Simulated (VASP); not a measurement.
**SiRu: relaxation of cell and atoms with PBE**

The system is SiRu.

```
Si Ru
1.0
     2.93597    0.00000    0.00000
     0.00000    2.93597    0.00000
     0.00000    0.00000    2.93597
Si Ru
1 1
Direct
  0.50000 0.50000 0.50000
  0.00000 0.00000 0.00000
```

The cell comes from a database or a generator and needn't be the stable form of this composition.

The cell isn't the ideal one: cell and atoms relaxed tightly for response.

```yaml
Program: VASP 6.6.1
Task: relaxation of cell and atoms
Functional: PBE
Potentials_or_basis: VASP PAW PBE potentials, release 64 (Si, Ru_pv)
Cutoff: 600 eV
k_mesh: 14 × 14 × 14
Occupations: fermi-dirac, width 0.15 eV
Spin: no spin polarisation
Dipole_correction: no
Further_INCAR_settings: ALGO = Normal; EDIFF = 1e-07; IBRION = 2; EDIFFG = -0.001; NSW = 80; ISIF = 3
```

```
Relaxed volume                         : 12.66 Å³/atom
Relaxed cell                           : a = 2.937 Å, b = 2.937 Å, c = 2.937 Å, α = 90.00°, β = 90.00°, γ = 90.00°
Space group after relaxing (to 0.05 Å) : Pm-3m (No. 221)
Energy gained by relaxing              : 0.0 meV/atom
Ionic steps                            : 3
Pressure after relaxing                : 0.0 GPa
Band gap on the k mesh                 : none (metal or under the smearing width)
```

Final structure:
```
Si Ru
1.0
     2.93669    0.00000    0.00000
     0.00000    2.93669    0.00000
     0.00000    0.00000    2.93669
Si Ru
1 1
Direct
  0.50000 0.50000 0.50000
  0.00000 0.00000 0.00000
```

Levels at points of the mesh, in eV from the Fermi level:
| k point | band 6 | band 7 | band 8 | band 9 | band 10 | band 11 | band 12 | band 13 |
| --- | --- | --- | --- | --- | --- | --- | --- | --- |
| (0.00, 0.00, 0.00) | -5.05 | -0.95 | -0.95 | -0.95 | 2.53 | 2.53 | 2.53 | 9.27 |
| (0.50, 0.00, 0.00) | -4.09 | -3.32 | -3.32 | -0.63 | 1.07 | 5.43 | 8.61 | 8.61 |
| (0.50, 0.50, 0.00) | -4.26 | -4.26 | -2.48 | -2.48 | 0.58 | 3.07 | 4.29 | 5.80 |
| (0.50, 0.50, 0.50) | -7.01 | -3.35 | 0.69 | 0.69 | 2.73 | 2.73 | 2.73 | 6.21 |

Wall time 34 s on 1 thread of Intel(R) Xeon(R) Platinum 8488C (Sapphire Rapids) (shared host), peak memory 0.18 GiB.
